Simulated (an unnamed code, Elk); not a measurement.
Core levels of Tl

```
Tl
1.0
     0.00000    2.16500    2.16500
     2.16500    0.00000    2.16500
     2.16500    2.16500    0.00000
Tl
1
Direct
  0.00000 0.00000 0.00000
```

The geometry is COD entry 2300517, unchecked; take it as a test cell.

All numbers below come from DFT, PBE, all-electron APW+lo, Dirac cores, scalar-relativistic bands (Elk 11.2.3 with local patches).

Settings: a Γ-centred 11×11×11 k mesh, Fermi–Dirac smearing of 0.0544 eV, R·Kmax = 8 on the mean sphere radius, lmax = 10, no spin polarisation; the unnamed code's LAPW agrees with Elk's plain run of this crystal in finding no gap (where the two part, Elk's levels and gaps are left out).

Levels are Kohn–Sham eigenvalues in eV below the Fermi level. Cores are solved by the Dirac equation on point nuclei, without Breit or QED terms; the bands are scalar-relativistic. These are initial-state values: measured binding energies are usually larger (except deep s levels of the heaviest atoms), while splittings and shifts carry over better.

Q: List the core levels of Tl.

A: 1s 85488.8, 2s 15205.8, 2p1/2 14593.4, 2p3/2 12527.3, 3s 3626.8, 3p1/2 3351.3, 3p3/2 2891.9, 3d3/2 2438.5, 3d5/2 2340.4, 4s 807.14, 4p1/2 688.51, 4p3/2 576.83, 4d3/2 383.56, 4d5/2 362.73, 4f5/2 113.26, 4f7/2 108.66, 5s 127.44.

Q: What are the spin–orbit splittings of the core shells of Tl?

A: 2p 2066.1 eV, 3p 459.4 eV, 3d 98.1 eV, 4p 111.7 eV, 4d 20.8 eV, 4f 4.6 eV.

Shifts from these values (positive: deeper below the Fermi level) under changes of the run:

```tsv
change	Tl 1s (eV)	Tl 5s (eV)
volume scaled by 1.03	-0.09	-0.10
functional revPBE	+2.01	+0.01
functional LDA	-67.75	+0.03
volume scaled by 0.97	+0.10	+0.11
```

Wall times: unnamed code, 25 s on one thread of Intel Xeon Platinum 8259CL (Skylake/Cascade Lake). Some hosts were shared with other jobs. The unnamed code was a development build.
